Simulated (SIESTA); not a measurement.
The system is MoPt.

```
Pt Mo
1.0
     2.82147    0.00000    0.00000
    -1.41074    2.44347    0.00000
     0.00000    0.00000    4.52709
Pt Mo
1 1
Cartesian
  0.0000 1.6290 2.2635
  1.4107 0.8145 0.0000
```

The cell comes from a database or a generator and needn't be the stable form of this composition.

Base run:

| Quantity | Value |
| --- | --- |
| Program | SIESTA 5.4.2 |
| Functional | PBE |
| Potentials or basis | PseudoDojo 0.4 standard (PBE files) |
| Basis | DZP (energy shift 0.003 Ry; two zetas on semicore shells) |
| Grid cutoff | 800 Ry |
| Energy shift | 0.003 Ry |
| k mesh | 11 × 11 × 6 |
| Occupations | fermi-dirac, width 0.05 eV |
| Spin | no spin polarisation |

Its results: band gap on the k mesh none (metal or under the smearing width); pressure 0.5 GPa.

Problem. The run is repeated on the same cell with these changes: functional from PBE to LDA; potentials or basis from PseudoDojo 0.4 standard (PBE files) to PseudoDojo 0.4 standard (LDA files). What comes out?

Solution. Band gap on the k mesh none (metal or under the smearing width); pressure -13.3 GPa.

Caveats: short orbitals over semicore shells can move pressures by several GPa; the basis of atomic orbitals isn't converged, which shifts pressures, moduli and gaps; spin-orbit coupling is left out, which moves the levels of the heavy elements (some runs).

Wall-clock times with 2 atoms in the input: LDA band structure, 85 s on one thread of Arm Neoverse V2; PBE single point, 1.8 min on one thread of Arm Neoverse V1. Launch command: `siesta < MoPt.fdf > MoPt.out 2>&1`. The times give a sense of scale, and aren't a controlled comparison. The hosts were shared with other jobs, which can slow a run.
